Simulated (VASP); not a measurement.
Set up this calculation in VASP 6.6.1, as the native input.

- Task: relaxation of cell and atoms
- Functional: BLYP
- Potentials or basis: VASP PAW PBE potentials, release 64 (Ni, Ca_sv)
- Cutoff: 600 eV
- k mesh: 7 × 7 × 7
- Occupations: fermi-dirac, width 0.05 eV
- Spin: collinear spin, typed start
- Starting moments: [1.0, 1.0, 1.0, 1.0, 0.0, 0.0] μB
- Dipole correction: no
- Further INCAR settings: ALGO = Fast; EDIFF = 1e-06; IBRION = 2; EDIFFG = -0.01; NSW = 60; ISIF = 3

The structure of CaNi2 lies in POSCAR:

```
CaNi2
1.0
    0.0000000000      3.5626648874      3.5626648874
    3.5626648874      0.0000000000      3.5626648874
    3.5626648874      3.5626648874      0.0000000000
Ni Ca
4 2
Direct
    0.1250000000      0.1250000000      0.6250000000
    0.1250000000      0.6250000000      0.1250000000
    0.6250000000      0.1250000000      0.1250000000
    0.1250000000      0.1250000000      0.1250000000
    0.7500000000      0.7500000000      0.7500000000
    0.5000000000      0.5000000000      0.5000000000
```

The cell is a database's computed one.

One way to write it, as run:

INCAR

```
PREC = Accurate ; ENCUT = 600
EDIFF = 1E-6 ; ISMEAR = -1
SIGMA = 0.05 ; LREAL = False
LASPH = True ; NELM = 150
ALGO = Fast ; ISIF = 3
LWAVE = False ; LCHARG = False
ISPIN = 2 ; MAGMOM = 1 1 1 1 0 0
LORBIT = 11 ; LMAXMIX = 4
GGA = B5 ; ALDAX = 1.0
AGGAX = 1.0 ; AGGAC = 1.0
ALDAC = 0.0 ; IBRION = 2
NSW = 60 ; EDIFFG = -0.01
```

KPOINTS

```
regular mesh
0
Gamma
  7 7 7
```

Potentials or basis: VASP PAW PBE potentials, release 64 (Ni, Ca_sv).

Run with:

```sh
$ cat potpaw_PBE.64/Ni/POTCAR potpaw_PBE.64/Ca_sv/POTCAR > POTCAR
$ mpirun -np 1 vasp_std > vasp.out
```

It gave:

```
Relaxed volume                                        : 16.24 Å³/atom
Relaxed cell                                          : a = 5.165 Å, b = 5.165 Å, c = 5.165 Å, α = 60.00°, β = 60.00°, γ = 60.00°
Space group after relaxing (to 0.05 Å)                : Fd-3m (No. 227)
Energy gained by relaxing                             : 24.9 meV/atom
Ionic steps                                           : 3
Pressure after relaxing                               : 0.1 GPa
Band gap on the k mesh                                : none (metal or under the smearing width)
Net moment                                            : 0.00 μB per cell
Valence electrons inside the program's atomic spheres : Ni 9.22; Ca 8.25
```

Caveat: the PAW data sets were made with another functional, which shifts forces and pressure a little.

It took 12 min on 1 thread of Intel(R) Xeon(R) 6975P-C (Granite Rapids), on a shared host, peak memory 0.36 GiB.
